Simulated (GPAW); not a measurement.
# CaCl2 (P4_2/mnm) in GPAW: convergence with k mesh

Aim: find how far k mesh must go before the results for CaCl2 settle, at PBE. This setting moves, with any that are tied to it; all else stays.

All numbers are computed with GPAW 26.7.0; they aren't measurements. Logs are shortened: lines on timing, memory, paths and dates and some standing lists are left out, and cuts for length are marked. The log counts tension as positive stress, the text compression.

## (1) The crystal as given

The structure is tetragonal, space group P4_2/mnm (No. 136). Conventional cell: a = 6.405 Å, b = 6.405 Å, c = 4.184 Å, α = 90.00°, β = 90.00°, γ = 90.00°. Ca (site symmetry mmm) has 6 Cl at 2.75 Å as nearest neighbours. Around Cl (site symmetry m2m) lie 3 Ca at 2.75 Å.

The cell comes from a database or a generator and needn't be the stable form of this composition.

## (2) With k mesh 1 × 1 × 2

Contents of run.py:

```python
from ase.dft.bandgap import bandgap
from ase.io import read, write
from ase.units import GPa
from gpaw import GPAW, PW

atoms = read('POSCAR')

calc = GPAW(mode=PW(600),
            xc='PBE',
            kpts={'size': (1, 1, 2), 'gamma': True},
            occupations={'name': 'fermi-dirac', 'width': 0.05},
            setups={'Cl': 'v3'},
            nbands=-16,
            convergence={'density': 1e-05, 'energy': 1e-05},
            maxiter=100,
            txt='gpaw.txt')
atoms.calc = calc
energy = atoms.get_potential_energy()
forces = atoms.get_forces()
stress = atoms.get_stress()
calc.write('gs.gpw')
write('result.traj', atoms)
print(f'Energy: {energy:.6f} eV')
print('Forces (eV/A):')
print(forces.round(4))
print('Stress (GPa):', (stress / GPa).round(3))
print('Fermi level:', round(calc.get_fermi_level(), 4), 'eV')
print(f'Gap: {bandgap(calc)[0]:.4f} eV, direct: {bandgap(calc, direct=True)[0]:.4f} eV')
```

Contents of POSCAR:

```
CaCl2
1.0
    6.4052384500      0.0000000000      0.0000000000
    0.0000000000      6.4052384500      0.0000000000
    0.0000000000      0.0000000000      4.1843254500
Ca Cl
2 4
Direct
    0.0000000000      0.0000000000      0.0000000000
    0.5000000000      0.5000000000      0.5000000000
    0.1967961300      0.8032038700      0.5000000000
    0.3032038700      0.3032038700      0.0000000000
    0.8032038700      0.1967961300      0.5000000000
    0.6967961300      0.6967961300      0.0000000000
```

Potentials or basis: GPAW PAW data sets (gpaw-data 1.2.1), newer versions, pw.

Launch:

```sh
$ OMP_NUM_THREADS=1 python run.py
```

Wall time 15 s (1 thread of Arm Neoverse V1, shared host); peak memory 0.21 GiB.

What came out:

```yaml
Free_energy: -25.4827 eV
Pressure: 0.9 GPa
Largest_force: 0.019 eV/Å
Band_gap_on_the_k_mesh: 5.30 eV, direct
```

## (3) With k mesh 2 × 2 × 2

run.py: that of step 2 with these lines changed.

```diff
@@ -9,3 +9,3 @@
             xc='PBE',
-            kpts={'size': (1, 1, 2), 'gamma': True},
+            kpts={'size': (2, 2, 2), 'gamma': True},
             occupations={'name': 'fermi-dirac', 'width': 0.05},
```

POSCAR is that of step 2.

Potentials or basis: GPAW PAW data sets (gpaw-data 1.2.1), newer versions, pw.

Launch:

```sh
$ OMP_NUM_THREADS=1 python run.py
```

Run time: 32 s. Hardware: 1 thread of Arm Neoverse V1, shared host; peak memory 0.22 GiB.

What came out:

| Property | Result |
| --- | --- |
| Free energy | -25.5713 eV |
| Pressure | 0.8 GPa |
| Largest force | 0.017 eV/Å |
| Band gap on the k mesh | 5.33 eV, direct |

## (4) With k mesh 2 × 2 × 3

run.py: that of step 3 with these lines changed.

```diff
@@ -9,3 +9,3 @@
             xc='PBE',
-            kpts={'size': (2, 2, 2), 'gamma': True},
+            kpts={'size': (2, 2, 3), 'gamma': True},
             occupations={'name': 'fermi-dirac', 'width': 0.05},
```

POSCAR is that of step 3.

Launch:

```sh
$ OMP_NUM_THREADS=1 python run.py
```

It took 32 s on 1 thread of Arm Neoverse V1, shared host; peak memory 0.22 GiB.

Results:

```
Free energy            : -25.6282 eV
Pressure               : 0.7 GPa
Largest force          : 0.007 eV/Å
Band gap on the k mesh : 5.33 eV, direct
```

## (5) With k mesh 2 × 2 × 4

run.py: that of step 4 with these lines changed.

```diff
@@ -9,3 +9,3 @@
             xc='PBE',
-            kpts={'size': (2, 2, 3), 'gamma': True},
+            kpts={'size': (2, 2, 4), 'gamma': True},
             occupations={'name': 'fermi-dirac', 'width': 0.05},
```

POSCAR is that of step 4.

Launch:

```sh
$ OMP_NUM_THREADS=1 python run.py
```

Wall time 46 s (1 thread of Arm Neoverse V1, shared host); peak memory 0.24 GiB.

It converged, with:

| Item | Value |
| --- | --- |
| Free energy | -25.6313 eV |
| Pressure | 0.7 GPa |
| Largest force | 0.006 eV/Å |
| Band gap on the k mesh | 5.33 eV, direct |

## (6) With k mesh 3 × 3 × 4

run.py: that of step 5 with these lines changed.

```diff
@@ -9,3 +9,3 @@
             xc='PBE',
-            kpts={'size': (2, 2, 4), 'gamma': True},
+            kpts={'size': (3, 3, 4), 'gamma': True},
             occupations={'name': 'fermi-dirac', 'width': 0.05},
```

POSCAR is that of step 5.

Potentials or basis: GPAW PAW data sets (gpaw-data 1.2.1), newer versions, pw.

Launch:

```sh
$ OMP_NUM_THREADS=1 python run.py
```

Wall time 59 s (1 thread of Arm Neoverse V1, shared host); peak memory 0.25 GiB.

It converged, with:

| Item | Value |
| --- | --- |
| Free energy | -25.6334 eV |
| Pressure | 0.7 GPa |
| Largest force | 0.006 eV/Å |
| Band gap on the k mesh | 5.34 eV, direct |

## (7) With k mesh 3 × 3 × 5

run.py: that of step 6 with these lines changed.

```diff
@@ -9,3 +9,3 @@
             xc='PBE',
-            kpts={'size': (3, 3, 4), 'gamma': True},
+            kpts={'size': (3, 3, 5), 'gamma': True},
             occupations={'name': 'fermi-dirac', 'width': 0.05},
```

POSCAR is that of step 6.

Launch:

```sh
$ OMP_NUM_THREADS=1 python run.py
```

Wall time 59 s (1 thread of Arm Neoverse V1, shared host); peak memory 0.25 GiB.

The run converged. Its results:

```
Free energy            : -25.6338 eV
Pressure               : 0.7 GPa
Largest force          : 0.006 eV/Å
Band gap on the k mesh : 5.34 eV, direct
```

## (8) With k mesh 4 × 4 × 6

run.py: that of step 7 with these lines changed.

```diff
@@ -9,3 +9,3 @@
             xc='PBE',
-            kpts={'size': (3, 3, 5), 'gamma': True},
+            kpts={'size': (4, 4, 6), 'gamma': True},
             occupations={'name': 'fermi-dirac', 'width': 0.05},
```

POSCAR is that of step 7.

Launch:

```sh
$ OMP_NUM_THREADS=1 python run.py
```

Run time: 2.2 min. Hardware: 1 thread of Arm Neoverse V1, shared host; peak memory 0.33 GiB.

Results (log left out):

```
Free energy            : -25.6338 eV
Pressure               : 0.7 GPa
Largest force          : 0.006 eV/Å
Band gap on the k mesh : 5.34 eV, direct
```

## (9) With k mesh 5 × 5 × 7

run.py: that of step 8 with these lines changed.

```diff
@@ -9,3 +9,3 @@
             xc='PBE',
-            kpts={'size': (4, 4, 6), 'gamma': True},
+            kpts={'size': (5, 5, 7), 'gamma': True},
             occupations={'name': 'fermi-dirac', 'width': 0.05},
```

POSCAR is that of step 8.

Potentials or basis: GPAW PAW data sets (gpaw-data 1.2.1), newer versions, pw.

Launch:

```sh
$ OMP_NUM_THREADS=1 python run.py
```

Run time: 2.7 min. Hardware: 1 thread of Arm Neoverse V1, shared host; peak memory 0.37 GiB.

It converged, with:

| Property | Result |
| --- | --- |
| Free energy | -25.6338 eV |
| Pressure | 0.7 GPa |
| Largest force | 0.006 eV/Å |
| Band gap on the k mesh | 5.34 eV, direct |

## (10) With k mesh 6 × 6 × 9

run.py: that of step 9 with these lines changed.

```diff
@@ -9,3 +9,3 @@
             xc='PBE',
-            kpts={'size': (5, 5, 7), 'gamma': True},
+            kpts={'size': (6, 6, 9), 'gamma': True},
             occupations={'name': 'fermi-dirac', 'width': 0.05},
```

POSCAR is that of step 9.

Potentials or basis: GPAW PAW data sets (gpaw-data 1.2.1), newer versions, pw.

Launch:

```sh
$ OMP_NUM_THREADS=1 python run.py
```

gpaw.txt:

```text
__  _  _
 | _ |_)|_||  |
 |__||  | ||/\| - 26.7.0

Input parameters:
  mode=PW(ecut=600.0),
  convergence={'density': 1e-05, 'energy': 1e-05},
  kpts=MonkhorstPack(size=(6, 6, 9), gamma=True),
  maxiter=100,
  nbands=-16,
  occupations=Occupations(name='fermi-dirac', width=0.05),
  setups={'Cl': 'v3'},
  xc=XC(name='PBE')

Diagonalizing LCAO Hamiltonian
Converting LCAO to pw mode
     .---------------.
    /|               |
   / |               |
  /  | Cl            |
 *   |               |
 |   .-----Ca--------.
 |  /          Cl   /
 | /               /
 |/    Cl         /
 Ca--------------*

Atoms  # Å, Bohr magnetons
|   | symbol |        x |        y |        z |    initial magnetic moments |
|---|--------|----------|----------|----------|-----------------------------|
| 0 |     Ca | 0.000000 | 0.000000 | 0.000000 | ( 0.0000,  0.0000,  0.0000) |
| 1 |     Ca | 3.202619 | 3.202619 | 2.092163 | ( 0.0000,  0.0000,  0.0000) |
| 2 |     Cl | 1.260526 | 5.144712 | 2.092163 | ( 0.0000,  0.0000,  0.0000) |
| 3 |     Cl | 1.942093 | 1.942093 | 0.000000 | ( 0.0000,  0.0000,  0.0000) |
| 4 |     Cl | 5.144712 | 1.260526 | 2.092163 | ( 0.0000,  0.0000,  0.0000) |
| 5 |     Cl | 4.463145 | 4.463145 | 0.000000 | ( 0.0000,  0.0000,  0.0000) |

Unit cell  # Å
| periodic |        x |        y |        z |  lengths |    angles |
|----------|----------|----------|----------|----------|-----------|
|      yes | 6.405238 | 0.000000 | 0.000000 | 6.405238 | 90.000000 |
|      yes | 0.000000 | 6.405238 | 0.000000 | 6.405238 | 90.000000 |
|      yes | 0.000000 | 0.000000 | 4.184325 | 4.184325 | 90.000000 |

Number of symmetries: 8
Symmetry operations  # r_c * U_cc + t_c -> r_c
|   | kind |            matrix            |
|---|------|------------------------------|
| 0 |  E   |  1, 0, 0,  0, 1, 0,  0, 0, 1 |
| 1 |  σ   |  1, 0, 0,  0, 1, 0,  0, 0,-1 |
| 2 |  σ   |  0, 1, 0,  1, 0, 0,  0, 0, 1 |
| 3 |  C2  |  0, 1, 0,  1, 0, 0,  0, 0,-1 |
| 4 |  σ   |  0,-1, 0, -1, 0, 0,  0, 0, 1 |
| 5 |  C2  |  0,-1, 0, -1, 0, 0,  0, 0,-1 |
| 6 |  C2  | -1, 0, 0,  0,-1, 0,  0, 0, 1 |
| 7 |  i   | -1, 0, 0,  0,-1, 0,  0, 0,-1 |

BZ-sampling:
  Number of BZ points: 324
  Number of IBZ points: 65

  Monkhorst-Pack size: [6, 6, 9]
  Monkhorst-Pack shift: [0.08333333333333333, 0.08333333333333333, 0.0]

K-points  # in reciprocal-cell coordinates
|     |                                coordinates |     weight |
|-----|--------------------------------------------|------------|
|   0 | (  0.00000000,   0.00000000,   0.00000000) | 0.00308642 |
|   1 | (  0.00000000,   0.00000000,   0.11111111) | 0.00617284 |
|   2 | (  0.00000000,   0.00000000,   0.22222222) | 0.00617284 |
|   3 | (  0.00000000,   0.00000000,   0.33333333) | 0.00617284 |
|   4 | (  0.00000000,   0.00000000,   0.44444444) | 0.00617284 |
|   5 | (  0.16666667,  -0.16666667,   0.00000000) | 0.00617284 |
|   6 | (  0.16666667,  -0.16666667,   0.11111111) | 0.01234568 |
|   7 | (  0.16666667,  -0.16666667,   0.22222222) | 0.01234568 |
|   8 | (  0.16666667,  -0.16666667,   0.33333333) | 0.01234568 |
|   9 | (  0.16666667,  -0.16666667,   0.44444444) | 0.01234568 |
| ... |                                            |            |
|  64 | (  0.50000000,   0.50000000,   0.44444444) | 0.00617284 |

Plane wave coefficients: 5776
Cutoff: 600.0 eV

Spin-components: 1 (collinear spins)
Bands:           40
Projectors:      30
Spin-degeneracy: 2
Datatype:        complex128

Parallelization:
  kpt:    1
  domain: 1
  band:   1

Density:
  Valence electrons: 48.0
  Components: 1
  Grid points: [40 40 24]
  Charge: 0.0  # |e|

Potential:
  Grid points: [40 40 24]

species:
  Ca:
    name:    Calcium
    Z:       20.0
    valence: 10
    core:    10
    charge:  0.0  # [|e|]
    compensation charges:
      type: gauss
      rc: 0.37  # [Å]
      lmax: 2
    cutoffs:
      filter: 2.10  # [Å]
      core: 1.17  # [Å]
    projectors
    | kind |    occ | energy [eV] | rcut [Å] |
    |------|--------|-------------|----------|
    |   3s |  2.000 |     -47.086 |    1.175 |
    |   4s |  2.000 |      -3.766 |    1.175 |
    |   3p |  6.000 |     -28.008 |    1.154 |
    |    p |        |      -0.797 |    1.154 |
    |    d |        |       0.000 |    0.937 |

    Using partial waves for Ca as LCAO basis

  Cl:
    name:    Chlorine
    Z:       17.0
    valence: 7
    core:    10
    charge:  0.0  # [|e|]
    compensation charges:
      type: gauss
      rc: 0.24  # [Å]
      lmax: 2
    cutoffs:
      filter: 1.94  # [Å]
      core: 1.51  # [Å]
    projectors
    | kind |    occ | energy [eV] | rcut [Å] |
    |------|--------|-------------|----------|
    |   3s |  2.000 |     -20.692 |    1.111 |
    |   3p |  5.000 |      -8.595 |    1.058 |
    |    s |        |       6.520 |    1.111 |
    |    p |        |      18.616 |    1.058 |
    |    d |        |       0.000 |    0.794 |

    Using partial waves for Cl as LCAO basis

Reference energy: -87246.374556  # eV

eigensolver:
  PPCG
  Converge bands: occupied
  niter=2

density mixing:
  MSR1-Mixer
  Pratt-step length: 0.05
  Maximum mixing coefficient: 0.75
  Old densities: 10
  SVD Regularization: 0.005
  Good broyden scale: 1.0
  Trust region scale: 1.0
  Backstep threshold: 4.0
  History deletion threshold: 6.0
  Fourier metric: weight=20.0, sigma=0.015

occupation numbers:
  Fermi-Dirac:
    width: 0.0500  # eV

poisson solver:
  ecut: 4800.0  # eV

xc functional:
  name: PBE with 2 nearest neighbor stencil

convergence criteria:
- Maximum integral of absolute [dens]ity change: 1e-05 electrons / valence electron
- Maximum [total energy] change in last 3 cyles: 1e-05 eV / valence electron
- Maximum integral of absolute [eigenst]ate change: 4e-08 eV^2 / valence electron
maximum number of iterations: 100

SCF iterations
|iter     | |      energy | eigst |  dens |
|---------|-|-------------|-------|-------|
|iter:   1| |  -25.425467 | +0.26 |       |
|iter:   2| |  -25.686820 | -1.36 | -1.23 |
|iter:   3| |  -25.615388 | -2.31 | -1.28 |
|iter:   4| |  -25.634899 | -2.73 | -1.58 |
|iter:   5| |  -25.633903 | -3.17 | -1.98 |
|iter:   6| |  -25.633791 | -4.55 | -2.73 |
|iter:   7| |  -25.633815c| -5.58 | -3.15 |
|iter:   8| |  -25.633816c| -6.56 | -3.88 |
|iter:   9| |  -25.633817c| -7.82c| -4.44 |
|iter:  10| |  -25.633817c| -7.76c| -4.81 |
|iter:  11| |  -25.633817c| -8.49c| -5.58c|

Converged in 11 steps
Energy contributions relative to reference atoms: (reference = -87246.374556)

Energy contributions:
  Kinetic:          28.555425
  Coulomb:         -25.821489
  Zero:             -1.223070
  External:          0.000000
  Xc:              -27.144682
  Entropy:          -0.000000
  Spinorbit:         0.000000
  ----------------------------
  Free energy:     -25.633817
  Extrapolated:    -25.633817

dipole moment: (-21.146507, -21.146507, -45.106922)  # |e|*Ang

Fermi level: 2.788
Eigenvalues  # (at kpt = [0.000, 0.000, 0.000])
| band index |      eig [eV] | occ [0-2] |
|------------|---------------|-----------|
|          0 |       -38.071 |     2.000 |
|        ... |               |           |
|         16 |        -0.896 |     2.000 |
|         17 |        -0.808 |     2.000 |
|         18 |        -0.808 |     2.000 |
|         19 |        -0.780 |     2.000 |
|         20 |        -0.074 |     2.000 |
|         21 |         0.174 |     2.000 |
[... 8 lines left out ...]
|         30 |         7.243 |     0.000 |
|         31 |         7.701 |     0.000 |
|        ... |               |           |
|         39 |        10.989 |     0.000 |

Gap: 5.336 eV
Transition (v -> c):
  (s=0, k=0, n=23, [0.00, 0.00, 0.00]) -> (s=0, k=0, n=24, [0.00, 0.00, 0.00])
No difference between direct/indirect transitions

Forces  # eV/Ang
|        x |        y |       z |
|----------|----------|---------|
|  0.00000 | -0.00000 | 0.00000 |  # Ca   0
| -0.00000 |  0.00000 | 0.00000 |  # Ca   1
| -0.00418 |  0.00418 | 0.00000 |  # Cl   2
|  0.00441 |  0.00441 | 0.00000 |  # Cl   3
|  0.00418 | -0.00418 | 0.00000 |  # Cl   4
| -0.00441 | -0.00441 | 0.00000 |  # Cl   5

Stress tensor  # eV/Ang^3
|         x |         y |         z |
|-----------|-----------|-----------|
| -0.004675 | -0.000000 |  0.000000 |
| -0.000000 | -0.004675 |  0.000000 |
|  0.000000 |  0.000000 | -0.004261 |

# Writing to gs.gpw (mode='')
```

Run time: 4.9 min. Hardware: 1 thread of Arm Neoverse V1, shared host; peak memory 0.52 GiB.

Results:

```
Free energy            : -25.6338 eV
Pressure               : 0.7 GPa
Largest force          : 0.006 eV/Å
Band gap on the k mesh : 5.34 eV, direct
```

## (11) Summary

| k mesh | energy less the tightest run, at zero smearing (meV/atom) | pressure (GPa) | largest force (eV/Å) | gap on the mesh (eV) | SCF cycles | CPU time (s) | peak memory (GiB) |
| --- | --- | --- | --- | --- | --- | --- | --- |
| 1 × 1 × 2 | 25.19 | 0.91 | 0.019 | 5.304 | 11 | 15 | 0.21 |
| 2 × 2 × 2 | 10.42 | 0.85 | 0.017 | 5.331 | 11 | 32 | 0.22 |
| 2 × 2 × 3 | 0.94 | 0.74 | 0.007 | 5.335 | 11 | 32 | 0.22 |
| 2 × 2 × 4 | 0.41 | 0.73 | 0.006 | 5.335 | 11 | 46 | 0.24 |
| 3 × 3 × 4 | 0.07 | 0.73 | 0.006 | 5.336 | 11 | 59 | 0.25 |
| 3 × 3 × 5 | 0.01 | 0.73 | 0.006 | 5.336 | 11 | 59 | 0.25 |
| 4 × 4 × 6 | 0.00 | 0.73 | 0.006 | 5.336 | 11 | 130 | 0.33 |
| 5 × 5 × 7 | 0.00 | 0.73 | 0.006 | 5.336 | 11 | 160 | 0.37 |
| 6 × 6 × 9 | 0.00 | 0.73 | 0.006 | 5.336 | 11 | 290 | 0.52 |

Against the tightest run, the energy stays within 1 meV/atom from 2 × 2 × 3 on; the pressure stays within 0.1 GPa from 2 × 2 × 3 on; the largest force stays within 0.005 eV/Å from 2 × 2 × 3 on; the gap on the mesh stays within 0.01 eV from 2 × 2 × 2 on. Meshes of other sizes hit other points, so gaps and Fermi surfaces needn't settle smoothly. The tightest run that finished is the yardstick and may itself not be fully converged.

Caveats: an odd mesh through Γ misses points on the zone boundary, where band edges often lie.
